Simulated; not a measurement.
# GeRh: further runs on the relaxed cell

The task here is to estimate one member of a computed series from the others.

Computed with an electronic-structure code (DFT PBE, scalar-relativistic, plane waves, PAW, unless a step's input says otherwise).

## Starting point

Symmetry: P2_13, No. 198, cubic system. The conventional cell has a = 4.938 Å, b = 4.938 Å, c = 4.938 Å, α = 90.00°, β = 90.00°, γ = 90.00°. Ge (site symmetry 3) has 4 Rh at 2.44 to 2.50 Å as nearest neighbours. Rh (site symmetry 3) has 4 Ge at 2.44 to 2.50 Å as nearest neighbours.

Structure file:

```xyz
8
Lattice="4.9379 0.0000 0.0000 0.0000 4.9379 0.0000 0.0000 0.0000 4.9379" Properties=species:S:1:pos:R:3 pbc="T T T"
Ge    0.8150    1.6539    3.2840
Ge    1.6539    3.2840    0.8150
Ge    3.2840    0.8150    1.6539
Ge    4.1229    4.1229    4.1229
Rh    4.3427    3.0642    1.8737
Rh    3.0642    1.8737    4.3427
Rh    1.8737    4.3427    3.0642
Rh    0.5952    0.5952    0.5952
```

It goes back to an entry of the Materials Project.

It is the result of an earlier relaxation at this level (volume 15.05 Å³/atom; gap on the mesh: none (metal)).

The first run:

The input, input.yaml:

```yaml
crystal:
  lattice:
    - [4.9379032175, 0.0, 0.0]
    - [0.0, 4.9379032175, 0.0]
    - [0.0, 0.0, 4.9379032175]
  atoms:
    - { symbol: Ge, position: [0.165059442, 0.334940558, 0.665059442] }
    - { symbol: Ge, position: [0.334940558, 0.665059442, 0.165059442] }
    - { symbol: Ge, position: [0.665059442, 0.165059442, 0.334940558] }
    - { symbol: Ge, position: [0.834940558, 0.834940558, 0.834940558] }
    - { symbol: Rh, position: [0.8794607006, 0.6205392994, 0.3794607006] }
    - { symbol: Rh, position: [0.6205392994, 0.3794607006, 0.8794607006] }
    - { symbol: Rh, position: [0.3794607006, 0.8794607006, 0.6205392994] }
    - { symbol: Rh, position: [0.1205392994, 0.1205392994, 0.1205392994] }
basis:
  ecutwfc: 420
kpoints:
  mp_grid: { grid: [8, 8, 8] }
hamiltonian:
  xc: pbesol
scf:
  occupations: { method: gaussian, width: 0.1 }
output:
  forces: true
  stress: true
  eigenvalues: true
relax:
  adjacent_minimum: "off"
  f_tol: 0.005
  max_steps: 50
  cell: { stress_tol: 0.05 }
```

Run with:

```
$ dft run input.yaml --threads 2 --pin off --max-ram 5120MiB --backend cpu --events-out ev --progress --plain --runs-dir out
```

Among the steps run: The cell under PBEsol; The cell under PBE+D3(BJ); The cell under LDA; The cell under r2SCAN.

One table of the session follows, with a row left open; its other results are not shown here.

It belongs to the step «Relaxed cells side by side». 

```
functional  a (Å)  b (Å)  c (Å)  volume (Å³/atom)
       PBE  4.938  4.938  4.938             15.05
    PBEsol  4.844  4.844  4.844             14.21
PBE+D3(BJ)  4.846  4.846  4.846             14.22
       LDA  4.811  4.811  4.811             13.92
    r2SCAN      ?      ?      ?                 ?
```

Estimate the missing values for r2SCAN.

**Answer.** a (Å): 4.904; b (Å): 4.904; c (Å): 4.904; volume (Å³/atom): 14.74. In the column «a (Å)» it lies between PBE+D3(BJ) (4.846) and PBE (4.938).

Wall-clock times with 8 atoms in the input, where recorded: PBE cell relaxation, 2.6 min; PBEsol cell relaxation, 2.7 min; LDA cell relaxation, 3.1 min; PBE+D3(BJ) cell relaxation, 3.2 min; r2SCAN cell relaxation, 5.4 min. They ran on 2 threads of Arm Neoverse V1. This isn't a like-for-like benchmark. The hosts were shared, so the times are rough. The program was a development build.
